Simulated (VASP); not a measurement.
# CuO (Tenorite) (Cc) in VASP: further runs

Aim: see how the results for CuO (Tenorite) move with the level of theory and the settings. Levels: PBE, PBEsol. Tasks: atomic charges, electron localisation function, relaxation of cell and atoms.

Program: VASP 6.6.1. These are calculated values, not measurements. Logs are shortened: lines on timing, memory, paths and dates and some standing lists are left out, and cuts for length are marked.

## (1) Starting point

The structure is monoclinic, space group Cc (No. 9). The conventional cell has a = 4.689 Å, b = 3.427 Å, c = 5.132 Å, α = 90.00°, β = 99.65°, γ = 90.00°. Cu (site symmetry 1) has 4 O at 1.91 to 2.02 Å as nearest neighbours. Around O (site symmetry 1) lie 4 Cu at 1.91 to 2.02 Å.

## (2) Atomic charges, PBE

INCAR

```
ALGO = Normal
EDIFF = 1E-7
ENCUT = 520
GGA = PE
ISIF = 2
ISMEAR = 0
LASPH = T
LCHARG = F
LORBIT = 11
LREAL = F
LWAVE = F
NELM = 100
PREC = Accurate
SIGMA = 0.02
```

KPOINTS

```
k-points
0
Gamma
  10 10 5
```

POSCAR

```
CuO
1.0
    2.3446500000     -1.7134000000      0.0000000000
    2.3446500000      1.7134000000      0.0000000000
   -0.8605543552      0.0000000000      5.0594363927
Cu O
2 2
Direct
    0.4968000000      0.0032000000      0.5000000000
    0.0032000000      0.4968000000      0.0000000000
    0.4056000000      0.5714000000      0.7537000000
    0.5714000000      0.4056000000      0.2537000000
```

Potentials or basis: VASP PAW PBE potentials, release 64 (Cu, O).

Run with:

```bash
$ cat potpaw_PBE.64/Cu/POTCAR potpaw_PBE.64/O/POTCAR > POTCAR
$ mpirun -np 1 vasp_std > vasp.out
```

OUTCAR:

```text
EDIFF = 1E-7
   ENCUT = 520
   GGA = PE
   ISIF = 2
   ISMEAR = 0
   LASPH = T
   LORBIT = 11
   LREAL = F
   NELM = 100
   PREC = Accurate

 ion  position               nearest neighbor table
   1  0.497  0.003  0.500-   4 1.91   3 1.93   4 1.98   3 2.02
   2  0.003  0.497  0.000-   3 1.91   4 1.93   3 1.98   4 2.02
   3  0.406  0.571  0.754-   2 1.91   1 1.93   2 1.98   1 2.02
   4  0.571  0.406  0.254-   1 1.91   2 1.93   1 1.98   2 2.02

  LATTYP: Found a base centered monoclinic cell.
 ALAT       =     4.6893000000
 B/A-ratio  =     0.7307700510
 C/A-ratio  =     1.0944277397
 COS(beta)  =    -0.1676807457

  Lattice vectors:

 A1 = (   2.3446500000,  -1.7134000000,   0.0000000000)
 A2 = (   2.3446500000,   1.7134000000,   0.0000000000)
 A3 = (  -0.8605543552,   0.0000000000,   5.0594363927)

Analysis of symmetry for initial positions (statically):
=====================================================================
 Subroutine PRICEL returns:
 Original cell was already a primitive cell.

 Routine SETGRP: Setting up the symmetry group for a
 base centered monoclinic supercell.

 Subroutine GETGRP returns: Found  2 space group operations
 (whereof  1 operations were pure point group operations)
 out of a pool of  4 trial point group operations.

The static configuration has the point symmetry C_1 .
 The point group associated with its full space group is C_1h.

Analysis of symmetry for dynamics (positions and initial velocities):
=====================================================================
 Subroutine PRICEL returns:
 Original cell was already a primitive cell.

 Routine SETGRP: Setting up the symmetry group for a
 base centered monoclinic supercell.

 Subroutine GETGRP returns: Found  2 space group operations
 (whereof  1 operations were pure point group operations)
 out of a pool of  4 trial point group operations.

The dynamic configuration has the point symmetry C_1 .
 The point group associated with its full space group is C_1h.

 Subroutine INISYM returns: Found  2 space group operations
 (whereof  1 operations are pure point group operations),
 and found     1 'primitive' translations

----------------------------------------------------------------------------------------

                                     Primitive cell

  volume of cell :      40.6508

  direct lattice vectors                    reciprocal lattice vectors
     2.344650000 -1.713400000  0.000000000     0.213251445 -0.291817439  0.036271720
     2.344650000  1.713400000  0.000000000     0.213251445  0.291817439  0.036271720
    -0.860554355  0.000000000  5.059436393     0.000000000  0.000000000  0.197650474

  length of vectors
     2.903984019  2.903984019  5.132100000     0.363248171  0.363248171  0.197650474

  position of ions in fractional coordinates (direct lattice)
     0.496800000  0.003200000  0.500000000
     0.003200000  0.496800000  0.000000000
     0.405600000  0.571400000  0.753700000
     0.571400000  0.405600000  0.253700000

  ion indices of the primitive-cell ions
   primitive index   ion index
                 1           1
                 2           2
                 3           3
                 4           4

----------------------------------------------------------------------------------------

 KPOINTS: k-points

Automatic generation of k-mesh.
 Grid dimensions read from file:
 generate k-points for:   10   10    5

 Generating k-lattice:

  Cartesian coordinates                     Fractional coordinates (reciprocal lattice)
     0.021325144 -0.029181744  0.003627172     0.100000000  0.000000000 -0.000000000
     0.021325144  0.029181744  0.003627172     0.000000000  0.100000000 -0.000000000
     0.000000000  0.000000000  0.039530095     0.000000000  0.000000000  0.200000000

  Length of vectors
     0.036324817  0.036324817  0.039530095

  Shift w.r.t. Gamma in fractional coordinates (k-lattice)
     0.000000000  0.000000000  0.000000000

 Subroutine IBZKPT returns following result:
 ===========================================

 Found    141 irreducible k-points:

 Following reciprocal coordinates:
            Coordinates               Weight
  0.000000  0.000000  0.000000      1.000000
  0.100000  0.000000  0.000000      4.000000
  0.200000  0.000000  0.000000      4.000000
  0.300000  0.000000  0.000000      4.000000
  0.400000 -0.000000  0.000000      4.000000
  0.500000 -0.000000 -0.000000      2.000000
[... 16 lines left out ...]
  0.300000  0.300000  0.000000      2.000000
  0.400000  0.300000 -0.000000      4.000000
 [... further k-points ...]
   k-points           NKPTS =    141   k-points in BZ     NKDIM =    141   number of bands    NBANDS=     21
   number of dos      NEDOS =    301   number of ions     NIONS =      4
   total plane-waves  NPLWV =  23040
   dimension x,y,z NGX =    24 NGY =   24 NGZ =   40
   dimension x,y,z NGXF=    48 NGYF=   48 NGZF=   80
   ions per type =               2   2
   NGX,Y,Z   is equivalent  to a cutoff of  13.74, 13.74, 12.96 a.u.
   NGXF,Y,Z  is equivalent  to a cutoff of  27.48, 27.48, 25.91 a.u.
 SYSTEM =  unknown system
   PREC   = accura    normal or accurate (medium, high low for compatibility)
   ISTART =      0    job   : 0-new  1-cont  2-samecut
   ICHARG =      2    charge: 1-file 2-atom 10-const
   ISPIN  =      1    spin polarized calculation?
   LNONCOLLINEAR =      F non collinear calculations
   LSORBIT =      F    spin-orbit coupling
   LASPH  =      T    aspherical Exc in radial PAW
   ENCUT  =  520.0 eV  38.22 Ry    6.18 a.u.   5.40  5.40  9.54*2*pi/ulx,y,z
   NELM   =    100;   NELMIN=  2; NELMDL= -5     # of ELM steps
   EDIFF  = 0.1E-06   stopping-criterion for ELM
   LREAL  =      F    real-space projection
   EDIFFG = 0.1E-05   stopping-criterion for IOM
   NSW    =      0    number of steps for IOM
   IBRION =     -1    ionic relax: 0-MD 1-quasi-New 2-CG
   NFREE  =      0    steps in history (QN), initial steepest desc. (CG)
   ISIF   =      2    stress and relaxation
   ISYM   =      2    0-nonsym 1-usesym 2-fastsym
   POTIM  = 0.5000    time-step for ionic-motion
   TEBEG  =    0.0;   TEEND  =   0.0 temperature during run
   PSTRESS=    0.0 pullay stress
   NELECT =      34.0000    total number of electrons
   NUPDOWN=      -1.0000    fix difference up-down
   EMIN   =  10.00;   EMAX   =-10.00  energy-range for DOS
   EFERMI =   0.00;   METHOD = LEGACY
   ISMEAR =     0;   SIGMA  =   0.02  broadening in eV -4-tet -1-fermi 0-gaus
   EFERMI_NEDOS =   21; number of points for ismear=-14 and -15
   IALGO  =     38    algorithm
   IMIX   =      4    mixing-type and parameters
     AMIX     =   0.40;   BMIX     =  1.00
     AMIX_MAG =   1.60;   BMIX_MAG =  1.00
  volume/ion in A,a.u.               =      10.16        68.58
  Fermi-wavevector in a.u.,A,eV,Ry     =   1.542451  2.914811 32.370388  2.379156
  Thomas-Fermi vector in A             =   2.648254
   LORBIT       =     11    0 simple, 1 ext, 2 COOP (PROOUT), +10 PAW based schemes
   GGA     = PE    functional components
   LHFCALC =     F    Hartree Fock is set to
   AEXX    =    0.0000 exact exchange contribution
   IVDW    =     0    specifies the selected vdW correction
   LEPSILON=     F    determine dielectric tensor
   LRPA    =     F    only Hartree local field effects (RPA)
 non-spin polarized calculation
 Gauss-broadening in eV      SIGMA  =   0.02
  energy-cutoff  :      520.00
  volume of cell :       40.65
 maximum number of plane-waves:      1129
 NGX is ok and might be reduce to    24
   NGX = 11   NGY = 11   NGZ = 19

 number of electron      33.9999999 magnetization

 Free energy of the ion-electron system (eV)
  ---------------------------------------------------
  ext. energy  EPLUGINS =         0.00000000
  ---------------------------------------------------
  free energy    TOTEN  =       -19.47876184 eV

  energy without entropy =      -19.47832223  energy(sigma->0) =      -19.47854204

 E-fermi :   5.6663     XC(G=0): -11.8989

 val. band max:        5.6579993389   @ k =  -0.2000   0.3000   0.4000
 cond. band min:       5.6778449260   @ k =  -0.4000   0.2000   0.4000
 fundamental gap:      0.0198455871
 Fermi energy:         5.6662839989

 k-point     1 :       0.0000    0.0000    0.0000
  band No.  band energies     occupation
      1     -14.2270      2.00000
      2     -12.9135      2.00000
      3      -2.4365      2.00000
      4       0.1481      2.00000
      5       0.5072      2.00000
      6       2.2979      2.00000
[... 13 lines left out ...]
     20      11.7328      0.00000
     21      13.8338      0.00000

 k-point     2 :       0.1000    0.0000    0.0000
  band No.  band energies     occupation
      1     -14.1600      2.00000
      2     -12.8919      2.00000
      3      -2.3269      2.00000
      4       0.1303      2.00000
      5       0.4811      2.00000
      6       1.5725      2.00000
[... 13 lines left out ...]
     20      12.1724      0.00000
     21      13.6017      0.00000

 k-point     3 :       0.2000    0.0000    0.0000
  band No.  band energies     occupation
      1     -13.9782      2.00000
      2     -12.8352      2.00000
      3      -2.0335      2.00000
      4       0.0637      2.00000
      5       0.3551      2.00000
      6       0.5847      2.00000
[... 13 lines left out ...]
     20      12.9169      0.00000
     21      13.2473      0.00000
[... 457 lines left out ...]
 k-point    23 :       0.3000    0.3000    0.0000
  band No.  band energies     occupation
      1     -13.4413      2.00000
      2     -12.7137      2.00000
      3      -1.1036      2.00000
      4      -0.6343      2.00000
      5       0.3721      2.00000
      6       0.3978      2.00000
[... 13 lines left out ...]
     20      12.3254      0.00000
     21      14.9920      0.00000

 k-point    24 :       0.4000    0.3000   -0.0000
  band No.  band energies     occupation
      1     -13.2555      2.00000
      2     -12.6668      2.00000
      3      -1.1195      2.00000
      4      -0.8154      2.00000
      5       0.1544      2.00000
      6       0.3353      2.00000
[... 13 lines left out ...]
     20      12.1755      0.00000
     21      14.6442      0.00000

 [... further k-points ...]

------------------------ aborting loop because EDIFF is reached ----------------------------------------

  FORCE on cell =-STRESS in cart. coord.  units (eV):
  Direction    XX          YY          ZZ          XY          YZ          ZX
  --------------------------------------------------------------------------------------
  -------------------------------------------------------------------------------------
  Total        1.6046545      1.7438182      1.4610869      0.0000000      0.0000000     -0.5026860
  in kB       63.2445628     68.7294490     57.5861045      0.0000000      0.0000000    -19.8124605
  external PRESSURE =      63.1867055 kB  Pullay stress =       0.0000000 kB

 VOLUME and BASIS-vectors are now :
 -----------------------------------------------------------------------------
  energy-cutoff  :      520.00
  volume of cell :       40.65
      direct lattice vectors                 reciprocal lattice vectors
     2.344650000 -1.713400000  0.000000000     0.213251445 -0.291817439  0.036271720
     2.344650000  1.713400000  0.000000000     0.213251445  0.291817439  0.036271720
    -0.860554355  0.000000000  5.059436393     0.000000000  0.000000000  0.197650474

 POSITION                                       TOTAL-FORCE (eV/Angst)
 -----------------------------------------------------------------------------------
      0.74205     -0.84573      2.52972        -0.649227     -0.366949      0.254493
      1.17233      0.84573      0.00000        -0.649227      0.366949      0.254493
      1.64212      0.28408      3.81330         0.649227     -0.257289     -0.254493
      2.07240     -0.28408      1.28358         0.649227      0.257289     -0.254493
 -----------------------------------------------------------------------------------
    total drift:                               -0.000183      0.000000     -0.000501

  FREE ENERGIE OF THE ION-ELECTRON SYSTEM (eV)
  ---------------------------------------------------
  free  energy   TOTEN  =       -19.4787618444 eV

  energy  without entropy=      -19.4783222332  energy(sigma->0) =      -19.47854204

 total charge

# of ion       s       p       d       tot
------------------------------------------
    1        0.380   0.387   9.142   9.909
    2        0.380   0.387   9.142   9.909
    3        1.577   3.384   0.000   4.961
    4        1.577   3.384   0.000   4.961
--------------------------------------------------
tot          3.914   7.541  18.284  29.739
```

Run time: 44 s. Hardware: 1 thread of Intel Xeon 6975P-C (Granite Rapids), shared host; peak memory 0.24 GiB.

What came out:

- Free energy: -19.4788 eV
- Pressure: 6.3 GPa
- Largest force: 0.788 eV/Å
- Band gap on the k mesh: none (metal or under the smearing width)
- Valence electrons inside the program's atomic spheres: Cu 9.91; O 4.96

Forces in eV/Å, atoms in the order of the input:
```
Cu  -0.649 -0.367  0.254
Cu  -0.649  0.367  0.254
O    0.649 -0.257 -0.254
O    0.649  0.257 -0.254
```

Stress tensor (GPa, compression positive):
```
 6.32  0.00 -1.98
 0.00  6.87  0.00
-1.98  0.00  5.76
```

Caveat: the run has no spin polarisation; semilocal functionals often make such compounds metallic where correlation or magnetic order opens a gap, which also shifts bond lengths.

## (3) Electron localisation function, PBE

INCAR

```
ALGO = Fast ; EDIFF = 1E-6
ENCUT = 520 ; GGA = PE
ISIF = 2 ; ISMEAR = 0
LASPH = True ; LCHARG = True
LELF = True ; LREAL = False
LWAVE = False ; NELM = 80
PREC = Accurate ; SIGMA = 0.02
```

KPOINTS is that of step 2.

POSCAR is that of step 2.

Potentials or basis: VASP PAW PBE potentials, release 64 (Cu, O).

Run with:

```bash
$ cat potpaw_PBE.64/Cu/POTCAR potpaw_PBE.64/O/POTCAR > POTCAR
$ mpirun -np 1 vasp_std > vasp.out
```

Run time: 46 s. Hardware: 1 thread of Intel Xeon 6975P-C (Granite Rapids), shared host; peak memory 0.23 GiB.

The run converged. Its results:

```yaml
Free_energy: -19.4788 eV
Pressure: 6.4 GPa
Largest_force: 0.788 eV/Å
Band_gap_on_the_k_mesh: none (metal or under the smearing width)
```

Forces in eV/Å, atoms in the order of the input:
```
Cu  -0.649 -0.367  0.255
Cu  -0.649  0.367  0.255
O    0.649 -0.257 -0.255
O    0.649  0.257 -0.255
```

Stress tensor (GPa, compression positive):
```
 6.44  0.00 -1.98
 0.00  6.99  0.00
-1.98  0.00  5.87
```

Levels at points of the mesh, in eV from the Fermi level:
| k point | band 15 | band 16 | band 17 | band 18 | band 19 | band 20 |
| --- | --- | --- | --- | --- | --- | --- |
| (0.00, 0.00, 0.00) | -2.12 | -1.64 | 0.23 | 0.93 | 1.72 | 6.07 |
| (0.50, 0.00, 0.00) | -1.48 | -1.39 | -0.02 | 0.30 | 4.92 | 6.33 |
| (0.50, 0.50, 0.00) | -1.66 | -1.21 | -0.64 | 1.08 | 3.40 | 7.07 |

Caveat: the run has no spin polarisation; semilocal functionals often make such compounds metallic where correlation or magnetic order opens a gap, which also shifts bond lengths.

## (4) Relaxation of cell and atoms, PBEsol

INCAR

```
SYSTEM = CuO
  PREC = Accurate
  ENCUT = 600
  EDIFF = 1E-6
  ISMEAR = -1
  SIGMA = 0.05
  LREAL = .FALSE.
  LASPH = .TRUE.
  NELM = 100
  ALGO = Normal
  ISIF = 3
  LWAVE = .FALSE.
  LCHARG = .FALSE.
  GGA = PS
  IBRION = 2
  NSW = 40
  EDIFFG = -0.01
  KPAR = 2
```

KPOINTS

```
regular mesh
0
G
  8 8 4
  0 0 0
```

POSCAR is that of step 3.

Run with:

```bash
$ cat potpaw_PBE.64/Cu/POTCAR potpaw_PBE.64/O/POTCAR > POTCAR
$ mpirun -np 2 vasp_std > vasp.out
```

Run time: 6.7 min. Hardware: 2 MPI ranks of AMD EPYC 9R45 (Zen 5), shared host; peak memory 0.2 GiB.

Results (log left out):

- Free energy: -21.4922 eV
- Relaxed volume: 10.67 Å³/atom
- Relaxed cell: a = 2.890 Å, b = 2.890 Å, c = 5.113 Å, α = 90.36°, β = 90.36°, γ = 87.61°
- Space group after relaxing (to 0.05 Å): Cccm (No. 66)
- Energy gained by relaxing: 45.3 meV/atom
- Ionic steps: 32
- Pressure after relaxing: 0.0 GPa
- Largest force after relaxing: 0.007 eV/Å
- Band gap on the k mesh: none (metal or under the smearing width)

Forces on the atoms (eV/Å):
```
Cu   0.001 -0.005  0.004
Cu   0.001  0.005  0.004
O   -0.001 -0.002 -0.004
O   -0.001  0.002 -0.004
```

Stress tensor (GPa, compression positive):
```
 0.14  0.00  0.08
 0.00  0.02  0.00
 0.08  0.00 -0.09
```

The path:
| step | energy change (eV) | largest force (eV/Å) | pressure (GPa) | volume (Å³) |
| --- | --- | --- | --- | --- |
| 1 | 0.0000 | 0.7608 | -2.18 | 40.65 |
| 2 | -0.0596 | 0.1757 | 1.68 | 39.84 |
| 3 | -0.0599 | 0.1790 | 1.34 | 39.89 |
| 4 | -0.0676 | 0.1764 | -0.03 | 40.31 |
| 5 | -0.0725 | 0.1824 | -1.76 | 40.88 |
| 6 | -0.0771 | 0.1630 | -1.41 | 40.90 |
| 7 | -0.0891 | 0.1047 | -0.63 | 40.98 |
| 8 | -0.1051 | 0.0349 | 0.83 | 41.12 |
| 9 | -0.1002 | 0.3348 | 4.11 | 41.32 |
| 10 | -0.1091 | 0.1613 | 2.37 | 41.21 |
| 11 | -0.1140 | 0.1547 | 2.02 | 41.39 |
| 12 | -0.1260 | 0.1516 | 1.06 | 41.89 |
| 13 | -0.1383 | 0.1712 | -0.82 | 42.86 |
| 14 | -0.1486 | 0.1145 | -0.88 | 42.86 |
| 15 | -0.1666 | 0.0760 | -0.80 | 42.84 |
| 16 | -0.1546 | 0.4453 | -0.13 | 42.70 |
| 17 | -0.1700 | 0.1755 | -0.61 | 42.81 |
| 18 | -0.1739 | 0.1190 | -0.09 | 42.62 |
| 19 | -0.1749 | 0.1089 | 0.59 | 42.46 |
| 20 | -0.1764 | 0.0774 | -0.06 | 42.58 |
| 21 | -0.1766 | 0.0601 | -0.38 | 42.66 |
| 22 | -0.1775 | 0.0151 | -0.04 | 42.58 |
| 23 | -0.1776 | 0.0392 | 0.16 | 42.55 |
| 24 | -0.1786 | 0.0321 | 0.33 | 42.57 |
| 25 | -0.1799 | 0.0292 | 0.44 | 42.63 |
| 26 | -0.1803 | 0.0338 | -0.51 | 42.86 |
| 27 | -0.1804 | 0.0318 | -0.25 | 42.81 |
| 28 | -0.1804 | 0.0319 | -0.40 | 42.82 |
| 29 | -0.1809 | 0.0233 | -0.42 | 42.81 |
| 30 | -0.1811 | 0.0151 | -0.45 | 42.79 |
| 31 | -0.1811 | 0.0091 | 0.64 | 42.53 |
| 32 | -0.1814 | 0.0070 | 0.02 | 42.67 |

Final structure:
```
Cu O
1.0
     2.07992   -2.00060    0.15486
     2.07992    2.00060    0.15486
    -0.42407    0.00000    5.09564
Cu O
2 2
Cartesian
  2.8828 1.0011 2.7876
  3.0949 -1.0011 0.2397
  1.7375 0.0100 3.9844
  1.9495 -0.0100 1.4366
```

Levels at points of the mesh, in eV from the Fermi level:
```tsv
k point	band 13	band 14	band 15	band 16	band 17	band 18	band 19	band 20	band 21
(0.00, 0.00, 0.00)	-2.51	-2.49	-2.40	-2.02	0.62	0.72	1.44	6.01	7.38
(0.50, 0.00, 0.00)	-2.36	-1.99	-1.65	-1.58	0.21	0.45	3.47	5.96	6.52
(0.50, 0.50, 0.00)	-2.46	-2.44	-1.67	-1.26	-1.23	1.16	1.92	7.12	9.54
(0.00, 0.00, 0.50)	-2.41	-2.41	-1.62	-1.62	0.07	0.07	3.51	3.51	11.64
(0.50, 0.00, 0.50)	-2.49	-2.47	-2.11	-1.90	-0.15	0.68	4.18	5.95	8.19
(0.50, 0.50, 0.50)	-2.03	-2.03	-1.48	-1.48	-0.53	-0.53	3.84	3.84	10.59
```

Caveat: the PAW data sets were made with another functional, which shifts forces and pressure a little; the run has no spin polarisation; semilocal functionals often make such compounds metallic where correlation or magnetic order opens a gap, which also shifts bond lengths.

(Part 1 of 3 ends here.)
